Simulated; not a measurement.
The geometry is COD entry 1510629, unchecked; take it as a test cell.

An input for YCo$_{3}$B$_{2}$: DFT, PBE, all-electron PAW with datasets made for the crystal, scalar-relativistic.

```yaml
crystal:
  lattice:
    - [5.0330017939, 0.0, 0.0]
    - [-2.5165008969, 4.3587074108, 0.0]
    - [0.0, 0.0, 3.038]
  atoms:
    - { symbol: "Y", position: [0.0, 0.0, 0.0] }
    - { symbol: Co, position: [0.5, 0.0, 0.5], spin: 2.0 }
    - { symbol: Co, position: [0.5, 0.5, 0.5], spin: 2.0 }
    - { symbol: Co, position: [0.0, 0.5, 0.5], spin: 2.0 }
    - { symbol: B, position: [0.3333333333, 0.6666666667, 0.0] }
    - { symbol: B, position: [0.6666666667, 0.3333333333, 0.0] }
magnetization:
  spin_polarized: true
kpoints:
  mp_grid: { grid: [7, 7, 10] }
  band_path:
    path:
      - [0.0, 0.0, 0.0]
      - [0.5, 0.0, 0.0]
      - [0.3333333333, 0.3333333333, 0.0]
      - [0.0, 0.0, 0.0]
      - [0.0, 0.0, 0.5]
      - [0.5, 0.0, 0.5]
      - [0.3333333333, 0.3333333333, 0.5]
      - [0.0, 0.0, 0.5]
      - [0.5, 0.0, 0.5]
    npoints: 8
scf:
  occupations: { method: fermi_dirac, width: 0.05 }
hamiltonian:
  xc: pbe
  pseudopotentials: { kind: all_electron, datasets: crystal }
output:
  forces: true
  stress: true
  eigenvalues: true
  efg: { contact_densities: true }
```

Set-up and iterations as logged by the program (the results part is left out, to be predicted):

```
hamiltonian.pseudopotentials.datasets: crystal makes datasets for this crystal and solves the spheres of its atoms anew in each pass: cutoff 320.0 eV, the density's 1280.0 eV; for an error of 0.50 meV an atom under PBE, 3.0 meV for the cell; an energy difference from a run of another recipe may be off by several times the error for the cell, under r2SCAN by more, where some 0.1 meV an atom stays at smaller errors; B in spheres of 0.863 Å, 3 of its electrons in bands; Co in spheres of 1.233 Å, 17 of its electrons in bands; Y in spheres of 1.376 Å, 11 of its electrons in bands
band count auto-derived: 49 (N_el = 68.0; filled up to band 34; 45 by the electrons, moments and atoms)
Engine: dft
Pseudopotentials: kind: all_electron
Pseudopotential: Y, paw, valence charge 11, recommended cutoff 320 eV (normal), Koelling and Harmon's equation, gaussian nucleus
Pseudopotential: Co, paw, valence charge 17, recommended cutoff 320 eV (normal), Koelling and Harmon's equation, gaussian nucleus
Pseudopotential: B, paw, valence charge 3, recommended cutoff 320 eV (normal), Koelling and Harmon's equation, gaussian nucleus
Functional definition: PBE
  parameter kappa = 0.804
  parameter beta = 0.06672455060314922
  exchange = pbe_x(kappa = kappa, mu = beta*pi^2/3)
  correlation = pbe_c(beta = beta)
a search for the magnetic state begins, with frozen cores and fixed partial waves. It gives no result and prints no iterations
the search for the magnetic state of this step took 13 SCF iterations with frozen cores. It stayed in its first state, in which the spheres begin
Crystal: 6 atoms, lattice volume = 66.646 Å³
Basis set: ecut = 320 eV, 903 PW (Γ), exchange–correlation on 60×60×36 points (8 copies of the dense FFT grid, shifted against one another)
Bands: 49, of which v1, the nominal top of the filled ones, is band 34 counted from 1 (33 counted from 0)
Symmetry: 24 space group operations
Space group: P6/mmm (ITA 191), of the structure as read, at distance tolerance 4.1e-5 Å
Magnetic group: BNS 191.233 (UNI 1463), of the structure as read, at distance tolerance 4.1e-5 Å
k-points: 48 of 490
Non-local potential: Y, projectors of the file, l = 0: 2, l = 1: 2, l = 2: 1
Non-local potential: Co, projectors of the file, l = 0: 2, l = 1: 2, l = 2: 2
Non-local potential: B, projectors of the file, l = 0: 1, l = 1: 1
PAW form: soft (Blöchl's): semilocal exchange-correlation on the pseudo side does not see the compensation charge
PAW one-centre angular grid: Y, 590 points (default); XC on its mesh's 1893 points in the sphere
PAW one-centre angular grid: Co, 590 points (default); XC on its mesh's 1895 points in the sphere
PAW one-centre angular grid: B, 110 points (default); XC on its mesh's 1927 points in the sphere
Initial density: read from a saved state, or passed on in memory by an earlier SCF of this step, an earlier step, the calling program or the single point that the run made first
Starting moments: Σ|m| = 6 μB on 3 of 6 sites; this step starts from the density that it was given
Initial wavefunctions: pseudopotential atomic-orbital guess
Functional: x = pbe(κ = 0.804, μ = 0.2195149727645171), c = pbe(β = 0.06672455060314922)
iter 1 solved again at ethr=1.05e-4 eV; its pass at ethr=1.00e-1 eV (dr2=7.13e-2 eV) is discarded
SCF iter   1: F=—  HF=-207227.520764 eV  |F-HF|=—  |Δ(HF+E_count)|=         —  Δρ=9.52e-3 (↑9.52e-3 ↓9.52e-3)  dr2=6.08e-2  dr2_m=3.30e-11  β_m=0.30  ethr=1.05e-4  ⟨swp⟩=4.4  Hψ=27616  notcnv=0
SCF iter   2: F=—  HF=-207227.485689 eV  |F-HF|=—  |Δ(HF+E_count)|=   3.51e-2  Δρ=2.13e-2 (↑2.13e-2 ↓2.13e-2)  dr2=9.49e-1  dr2_m=1.62e-11  β_m=0.31  ethr=8.94e-5  ⟨swp⟩=3.1  Hψ=13744  notcnv=0  defer=2
SCF iter   3: F=—  HF=-207227.431069 eV  |F-HF|=—  |Δ(HF+E_count)|=   5.46e-2  Δρ=6.12e-3 (↑6.12e-3 ↓6.12e-3)  dr2=2.98e-2  dr2_m=1.76e-11  β_m=0.40  ethr=8.94e-5  ⟨swp⟩=3.0  Hψ=11024  notcnv=0
SCF iter   4: F=—  HF=-207227.397218 eV  |F-HF|=—  |Δ(HF+E_count)|=   3.39e-2  Δρ=2.09e-3 (↑2.09e-3 ↓2.09e-3)  dr2=6.93e-3  dr2_m=8.63e-12  β_m=0.70  ethr=4.38e-5  ⟨swp⟩=2.0  Hψ=8106  notcnv=0  defer=2
SCF iter   5: F=—  HF=-207227.399577 eV  |F-HF|=—  |Δ(HF+E_count)|=   2.36e-3  Δρ=1.43e-3 (↑1.43e-3 ↓1.43e-3)  dr2=7.66e-3  dr2_m=3.17e-12  β_m=0.85  ethr=1.02e-5  ⟨swp⟩=3.0  Hψ=10290  notcnv=0  defer=2
iter 6 solved again at ethr=1.60e-7 eV; its pass at ethr=1.02e-5 eV (dr2=1.09e-4 eV) is discarded
SCF iter   6: F=—  HF=-207227.404988 eV  |F-HF|=—  |Δ(HF+E_count)|=   5.41e-3  Δρ=2.37e-4 (↑2.37e-4 ↓2.37e-4)  dr2=1.04e-4  dr2_m=8.81e-13  β_m=0.85  ethr=1.60e-7  ⟨swp⟩=3.0  Hψ=18336  notcnv=0  defer=2
SCF iter   7: F=—  HF=-207227.404974 eV  |F-HF|=—  |Δ(HF+E_count)|=   1.40e-5  Δρ=5.55e-5 (↑5.55e-5 ↓5.54e-5)  dr2=4.20e-6  dr2_m=3.87e-13  β_m=0.79  ethr=1.53e-7  ⟨swp⟩=3.0  Hψ=8566  notcnv=0  defer=2
SCF iter   8: F=—  HF=-207227.404975 eV  |F-HF|=—  |Δ(HF+E_count)|=   5.36e-7  Δρ=2.55e-5 (↑2.55e-5 ↓2.55e-5)  dr2=1.13e-6  dr2_m=2.09e-13  β_m=0.89  ethr=6.17e-9  ⟨swp⟩=2.3  Hψ=8082  notcnv=0  defer=2
SCF iter   9: F=-207227.404975 eV  HF=-207227.404975 eV  |F-HF|=7.87e-8  |Δ(HF+E_count)|=   5.03e-9  Δρ=5.10e-6 (↑5.09e-6 ↓5.10e-6)  dr2=8.81e-8  dr2_m=7.17e-14  ethr=1.66e-9  ⟨swp⟩=3.0  Hψ=8952  notcnv=0  defer=2
```

Task: What pressure will this run report?

Result: -4.00 GPa (positive in compression).

Task: What moment will the cell end with?

Result: 0.00 μB.

Task: Is there a band gap?

Result: none: bands cross the Fermi level, a metal.

Time and hardware: the run behind this (6 atoms in its input) took 51 s of wall time on 2 threads (processor not recorded). The program was a development build.
